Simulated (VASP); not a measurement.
A run of VASP 6.6.1:

Contents of INCAR:

```
ALGO     = Normal         # electronic algorithm
EDIFF    = 1E-6           # SCF threshold, eV
EDIFFG   = -0.01          # ionic threshold
ENCUT    = 600            # plane-wave cutoff, eV
GGA      = PE             # functional
IBRION   = 2              # ionic algorithm
ISIF     = 3              # what is computed and relaxed
ISMEAR   = 0              # smearing method
IVDW     = 12             # dispersion correction
KPAR     = 2            
LASPH    = True           # aspherical terms in the spheres
LATTICE_CONSTRAINTS= .TRUE. .TRUE. .FALSE.
LCHARG   = False          # write CHGCAR
LREAL    = False          # projectors in reciprocal space
LWAVE    = False          # write WAVECAR
NELM     = 80             # most SCF steps
NSW      = 90             # ionic steps
PREC     = Accurate       # precision mode
SIGMA    = 0.03           # smearing width, eV
```

Contents of KPOINTS:

```
k-points
0
Gamma
  12 12 1
```

Contents of POSCAR:

```
WS2
1.0
    3.1800000000      0.0000000000      0.0000000000
   -1.5900000000      2.7539607800      0.0000000000
    0.0000000000      0.0000000000     21.1250000000
S W
2 1
Direct
    0.3333333300      0.6666666700      0.4260355000
    0.3333333300      0.6666666700      0.5739645000
    0.6666666700      0.3333333300      0.5000000000
```

Potentials or basis: VASP PAW PBE potentials, release 64 (S, W_sv).

Command:

```console
$ cat potpaw_PBE.64/S/POTCAR potpaw_PBE.64/W_sv/POTCAR > POTCAR
$ mpirun -np 2 vasp_std > vasp.out
```

Hardware: 2 MPI ranks on Intel(R) Xeon(R) Platinum 8259CL CPU @ 2.50GHz (Skylake/Cascade Lake), with other jobs on the host.

Q: How long does it take, and how much memory?

A: It took 2.5 min on 2 MPI ranks on Intel(R) Xeon(R) Platinum 8259CL CPU @ 2.50GHz (Skylake/Cascade Lake) (shared host), peak memory 0.42 GiB a rank. Counts: scf iterations 46, k points 19, ion steps 5.
